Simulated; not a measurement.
The system is LaSi3Ir.

```
Ir La Si
1.0
    -2.13900    2.13900    4.91500
     2.13900   -2.13900    4.91500
     2.13900    2.13900   -4.91500
Ir La Si
1 1 3
Direct
  0.65530 0.65530 0.00000
  0.00000 0.00000 0.00000
  0.41120 0.41120 0.00000
  0.26150 0.76150 0.50000
  0.76150 0.26150 0.50000
```

| Property | Result |
| --- | --- |
| Program | unnamed code |
| Task | relaxation of cell and atoms |
| Functional | RPBE |
| Potentials or basis | built-in PAW |
| Cutoff | 420 eV (not typed: the program's choice for these potentials) |
| k mesh | 7 × 7 × 7 |
| Occupations | fermi-dirac, width 0.05 eV |
| Spin | no spin polarisation |

At the start: volume 17.99 Å³/atom.

Problem. How do energy, volume and symmetry change on relaxing?

Solution. It ends after 6 steps and the volume is 18.57 Å³/atom (+3.2 %); space group I4mm (No. 107, to 0.05 Å).

Step by step:
```
step  energy change (eV)  largest force (eV/Å)  volume (Å³)
   1              0.0000                0.4667        89.95
   2             -0.0391                0.1738        93.77
   3             -0.0453                0.0524        92.98
   4             -0.0458                0.0297        92.84
   5             -0.0458                0.0080        92.86
   6             -0.0464                0.0081        92.86
```

Final structure:
```
CELL_PARAMETERS angstrom
-2.16037 2.16037 4.97382
2.16037 -2.16037 4.97382
2.16037 2.16037 -4.97382
ATOMIC_POSITIONS crystal
Ir 0.65417 0.65417 0.00000
La 0.99805 0.99805 0.00000
Si 0.41222 0.41222 0.00000
Si 0.26253 0.76253 0.50000
Si 0.76253 0.26253 0.50000
```

Caveat: the plane-wave basis is chosen anew once the cell has moved, so the energies of steps on either side of that aren't comparable; the PAW data sets come from PBE, with cores solved anew for the run's functional, which leaves a small shift of forces and pressure.

Cost: the RPBE cell relaxation behind this (5 atoms in its input) took 73 s (wall time) on 2 threads of Arm Neoverse N1, with a peak memory of 0.43 GiB. Command: `dft run input.yaml --threads 2 --pin off --max-ram 5632MiB --backend cpu --events-out ev --progress --plain --runs-dir out`. The host was shared, so the time is rough. The program was a development build.
